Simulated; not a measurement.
**SnAs: the effect of functional**

SnAs:

```
CELL_PARAMETERS angstrom
0.00000 2.84050 2.84050
2.84050 0.00000 2.84050
2.84050 2.84050 0.00000
ATOMIC_POSITIONS crystal
Sn 0.00000 0.00000 0.00000
As 0.50000 0.50000 0.50000
```

Alike in all runs:

* Program: an electronic-structure code
* Task: projected density of states
* Potentials or basis: built-in PAW
* k mesh: 5 × 5 × 5
* Occupations: fermi-dirac, width 0.05 eV
* Spin: no spin polarisation

**Question.** One run gave: pressure -0.7 GPa. Which functional did it use?
A. PBE0
B. r2SCAN0
C. LDA
D. PBEsol
E. r2SCAN

**Answer.** C.

```tsv
functional	cutoff	pressure (GPa)
LDA	420 eV (not typed: the program's choice for these potentials)	-0.7
PBEsol	420 eV (not typed: the program's choice for these potentials)	1.0
r2SCAN	500 eV (not typed: the program's choice for these potentials)	2.4
HSE06	420 eV (not typed: the program's choice for these potentials)	1.6
PBE0	420 eV (not typed: the program's choice for these potentials)	1.5
r2SCAN0	500 eV (not typed: the program's choice for these potentials)	0.6
```

Caveats: all runs use coarse meshes; the PAW data sets come from PBE, with cores solved anew for the run's functional, which leaves a small shift of forces and pressure; the density of states is complete only up to the lowest level of the last band computed; the thresholds are loose for stress (some runs).

Cost: 6 timed runs behind this (inputs of 2 atoms) needed 1.1 to 24 s of wall time each (median 9.4 s), on 2 threads of Arm Neoverse V1. Launch command: `dft run input.yaml --threads 2 --pin off --max-ram 5632MiB --backend cpu --events-out ev --progress --plain --runs-dir out`. The hosts were shared, so the times are rough. The program was a development build.
